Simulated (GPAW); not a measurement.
Runs of GPAW 26.7.0 on MgB2. It takes space group P6/mmm (No. 191, hexagonal). The conventional cell has a = 3.085 Å, b = 3.085 Å, c = 3.523 Å, α = 90.00°, β = 90.00°, γ = 120.00°. Around Mg (site symmetry 6/mmm) lie 12 B at 2.51 Å. B (site symmetry -6m2) has 3 B at 1.78 Å as nearest neighbours. 

```tsv
task	level	potentials or basis	cell	smearing	optimizer	fmax	max steps	convergence	eigensolver	gap on the mesh (eV)	pressure (GPa)	relaxed volume (Å³/atom)
single point	PBE	GPAW PAW data sets (gpaw-data 1.2.1), pw	as given	gaussian 0.027 eV	-	-	-	-	-	none	-1.1	-
relaxation of cell and atoms	RPBE	the program's PAW data sets (release 1.2.1) made for this functional, pw	relaxed	fermi-dirac 0.05 eV	BFGS	0.01 eV/Å	60	density=1e-05 forces=0.0001	-	none	-0.1	9.83
single point	PBE	GPAW PAW data sets (gpaw-data 1.2.1), pw	as given	gaussian 0.1 eV	-	-	-	-	-	none	-1.2	-
band structure	BLYP	PAW data sets generated in the run's folder for this functional, pw	as given	fermi-dirac 0.05 eV	-	-	-	-	davidson	-	0.7	-
relaxation of cell and atoms	PBEsol+D3(BJ)	PAW data sets generated in the run's folder for this functional, pw	relaxed	fermi-dirac 0.05 eV	LBFGS	0.05 eV/Å	40	density=1e-05 forces=0.0001	-	none	-0.5	-
relaxation of cell and atoms	revPBE+D4	the program's PAW data sets (release 1.2.1) made for this functional, pw	relaxed	fermi-dirac 0.05 eV	BFGS	0.05 eV/Å	100	density=1e-05 forces=0.0001	-	none	-0.3	(a)
band structure	revPBE	the program's PAW data sets (release 1.2.1) made for this functional, pw	as given	fermi-dirac 0.05 eV	-	-	-	-	-	-	(b)	-
single point	PBE	GPAW PAW data sets (gpaw-data 1.2.1), pw	as given	gaussian 0.026 eV	-	-	-	-	-	none	-1.1	-
```

Alike in all rows: no spin polarisation; k mesh 10 × 10 × 8; cutoff (eV) 800.

**Question.** Estimate the missing entries.

**Answer.** (a) 9.23; (b) 1.6.

Caveats: the real-space grid changes only in steps as the cell moves (some runs); pairwise dispersion overbinds metals, which lowers pressure and volume (some runs).

A gap of «none» marks a metal or a gap under the smearing width.

Wall times with 3 atoms in the input: PBE single point (3 runs), 31 to 33 s each; revPBE band structure, 55 s; BLYP band structure, 67 s; RPBE cell relaxation, 2.1 min; PBEsol+D3(BJ) cell relaxation, 2.2 min; revPBE+D4 cell relaxation, 4.3 min. They ran on one thread of Arm Neoverse V1 or Intel Xeon at 2.7 GHz. This isn't a like-for-like benchmark. The hosts were shared with other jobs, which can slow a run.
